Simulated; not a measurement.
The following input was run with an electronic-structure code.

```yaml
crystal:
  lattice:
    - [-1.934010425, 1.934010425, 2.86115004]
    - [1.934010425, -1.934010425, 2.86115004]
    - [1.934010425, 1.934010425, -2.86115004]
  atoms:
    - { symbol: Ge, position: [0.0171467764, 0.0171467764, 0.0] }
    - { symbol: As, position: [0.3968532236, 0.3968532236, 0.0] }
basis:
  ecutwfc: 420
kpoints:
  mp_grid: { grid: [16, 16, 16] }
hamiltonian:
  xc: pbe
scf:
  occupations: { method: gaussian, width: 0.1 }
output:
  forces: true
  stress: true
  eigenvalues: true
```

It can be run as
```bash
dft run input.yaml --threads 1 --pin off --backend cpu --events-out ev --progress --plain --runs-dir out  # memory cap (--max-ram) not shown
```

These are results of an electronic-structure code, DFT PBE, scalar-relativistic, plane waves, PAW, not measurements.

From the run's log, abridged:

```
Pseudopotentials: kind: paw
Pseudopotential: Ge, paw, valence charge 14, recommended cutoff 420 eV (normal)
Pseudopotential: As, paw, valence charge 15, recommended cutoff 420 eV (normal)
Functional definition: PBE
Crystal: 2 atoms, lattice volume = 42.807 Å³
Basis set: ecut = 420 eV, 853 PW (Γ), exchange–correlation on 54×54×54 points (8 copies of the dense FFT grid, shifted against one another)
Bands: 19, of which v1, the nominal top of the filled ones, is band 15 counted from 1 (14 counted from 0)
Symmetry: 8 space group operations
Space group: I4mm (ITA 107), of the structure as read, at distance tolerance 3.5e-5 Å
k-points: 349 of 4096 (time reversal used)
Initial density: superposition of atomic densities (neutral atoms: chi_scale 0, normalization atom), corrected by the library's trained network
Initial wavefunctions: pseudopotential atomic-orbital guess
Functional: x = pbe(κ = 0.804, μ = 0.21951497), c = pbe(β = 0.06672455)
SCF iter   1: F=—  HF=-9150.365662 eV  |F-HF|=—  |Δ(HF+E_count)|=         —  Δρ=1.95e-3  dr2=1.61e-3  ethr=1.77e-3  ⟨swp⟩=5.4  Hψ=31629  notcnv=0
SCF iter   2: F=—  HF=-9150.365226 eV  |F-HF|=—  |Δ(HF+E_count)|=   4.37e-4  Δρ=1.15e-3  dr2=6.41e-4  ethr=5.54e-6  ⟨swp⟩=2.0  Hψ=11222  notcnv=0
SCF iter   3: F=—  HF=-9150.365259 eV  |F-HF|=—  |Δ(HF+E_count)|=   3.36e-5  Δρ=5.99e-4  dr2=1.73e-4  ethr=2.21e-6  ⟨swp⟩=2.0  Hψ=9638  notcnv=0
SCF iter   4: F=—  HF=-9150.365245 eV  |F-HF|=—  |Δ(HF+E_count)|=   1.39e-5  Δρ=2.24e-4  dr2=1.85e-5  ethr=5.95e-7  ⟨swp⟩=2.1  Hψ=8212  notcnv=0
SCF iter   5: F=—  HF=-9150.365236 eV  |F-HF|=—  |Δ(HF+E_count)|=   9.87e-6  Δρ=6.31e-5  dr2=1.87e-6  ethr=6.40e-8  ⟨swp⟩=2.0  Hψ=11601  notcnv=0
SCF iter   6: F=—  HF=-9150.365236 eV  |F-HF|=—  |Δ(HF+E_count)|=   8.05e-7  Δρ=1.95e-5  dr2=1.56e-7  ethr=6.43e-9  ⟨swp⟩=2.0  Hψ=11604  notcnv=0
SCF iter   7: F=-9150.365236 eV  HF=-9150.365236 eV  |F-HF|=6.01e-8  |Δ(HF+E_count)|=   8.85e-9  Δρ=1.28e-5  dr2=3.87e-8  ethr=3.45e-10  ⟨swp⟩=5.6  Hψ=29598  notcnv=0
SCF 1 converged in 7 iterations: F = -9150.365236 eV  dr2 = 3.87e-8
SCF converged after 7 iterations
Free energy (F): -9150.365236 eV
Harris-Foulkes:  -9150.365236 eV  (|F-HF|=6.01e-8)
Internal energy: -9150.361497 eV  (E = F + TS)
E sigma→0 (E₀):  -9150.363367 eV
Entropy (-TS):   -0.003739 eV (-1.870 meV/atom)
Fermi energy:    9.562351 eV
--- Per-component energies (eV) ---
  E_band       = -374.631089
  E_kinetic    = 214.194753
  E_local      = -4034.218137  (includes V_loc(G=0)·N_el)
  E_nonlocal   = -253.642475
  E_hartree    = 1959.855031
  E_xc         = -154.921409
  E_vxc        = -143.944659  (∫ρ·V_xc dr)
  E_paw        = -3852.832768  (= ΣΔE_a)
  E_vpaw       = -76.740199  (= ΣTr[D̂ρ^β])
  E_aug_tail   = 0.000384  (compensation charges beyond the density's cutoff)
  E_ewald      = -3028.796877
  E_smearing   = -0.003739  (= −TS)
--- Forces (eV/Å), atoms counted from 1 ---
  atom   1  Ge     0.00000000     0.00000000    -4.21086156
  atom   2  As     0.00000000     0.00000000     4.21085706
--- Stress (GPa, compression-positive) ---
       -6.338264       0.000000       0.000000
        0.000000      -6.338264       0.000000
        0.000000       0.000000      31.662437
  P = ⅓ Tr σ = 6.3286 GPa (63.286 kbar)
--- Band table (eV; the first three rows and the last of 349) ---
  k-point 0: bands = ["-26.0010", "-25.9817", "-25.9814", "-25.9761", "-25.9761", "-15.0693", "-15.0511", "-15.0509", "-15.0280", "-15.0280", "-4.1602", "6.7657", "7.7723", "9.3195", "9.3195", "12.4937", "12.4937", "15.4702", "16.2762"]
  k-point 1: bands = ["-26.0010", "-25.9817", "-25.9814", "-25.9762", "-25.9761", "-15.0693", "-15.0511", "-15.0508", "-15.0281", "-15.0276", "-4.0981", "6.3805", "7.6024", "9.1718", "9.8464", "12.3903", "12.3998", "15.5450", "16.5797"]
  k-point 2: bands = ["-26.0009", "-25.9818", "-25.9811", "-25.9763", "-25.9758", "-15.0696", "-15.0517", "-15.0498", "-15.0286", "-15.0266", "-3.9141", "5.6491", "7.2019", "8.7943", "10.8155", "12.0187", "12.1566", "15.7559", "16.9121"]
  k-point 348: bands = ["-26.0016", "-25.9821", "-25.9808", "-25.9739", "-25.9739", "-15.0813", "-15.0538", "-15.0481", "-15.0189", "-15.0189", "-1.2376", "0.6611", "6.5793", "6.5793", "6.7670", "12.9336", "17.4431", "17.4431", "19.8663"]
```

Self-consistency was reached.

Run time: the PBE single point behind this (2 atoms in its input) took 28 s (wall time) on one thread (processor not recorded). The program was a development build.
